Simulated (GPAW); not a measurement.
The system is GaN.

```xyz
4
Lattice="3.1800 0.0000 0.0000 -1.5900 2.7540 0.0000 0.0000 0.0000 5.1660" Properties=species:S:1:pos:R:3 pbc="T T T"
Ga    1.5900    0.9180    2.5830
Ga    0.0000    1.8360    0.0000
N     1.5900    0.9180    4.5203
N     0.0000    1.8360    1.9373
```

* Program: GPAW 26.7.0
* Task: relaxation of cell and atoms
* Functional: RPBE
* Dispersion: D4
* Potentials or basis: the program's PAW data sets (release 1.2.1) made for this functional
* Cutoff: 800 eV
* Basis: pw
* k mesh: 7 × 7 × 4
* Occupations: fermi-dirac, width 0.05 eV
* Spin: no spin polarisation

At the start: pressure 7.0 GPa; volume 11.31 Å³/atom.

**Question.** Where does the relaxation end?

**Answer.** Over 5 steps the energy falls by 9.8 meV/atom and the volume is 11.69 Å³/atom (+3.3 %); space group P6_3mc (No. 186, to 0.05 Å).

Step by step:
```csv
step,energy change (eV),largest force (eV/Å),pressure (GPa),volume (Å³)
1,0.0000,0.1751,6.99,45.24
2,-0.0120,0.0804,5.78,45.48
3,-0.0360,0.1176,1.27,46.45
4,-0.0381,0.0889,0.41,46.65
5,-0.0392,0.0257,-0.07,46.76
```

Final structure:
```
Ga N
1.0
     3.21362    0.00000    0.00000
    -1.60681    2.78308    0.00000
     0.00000    0.00000    5.22786
Ga N
2 2
Direct
  0.66667 0.33333 0.49891
  0.33333 0.66667 0.99891
  0.66667 0.33333 0.87608
  0.33333 0.66667 0.37607
```

Caveat: the data sets keep Ga 3d, Li 1s and Be 1s frozen, and some such compounds lay over 1.5 % in volume off other programs; the real-space grid changes only in steps as the cell moves.

Run time: the RPBE+D4 cell relaxation behind this (4 atoms in its input) took 2.3 min (wall time) on one thread of Intel Xeon Platinum 8488C (Sapphire Rapids). The host was shared, so the time is rough.
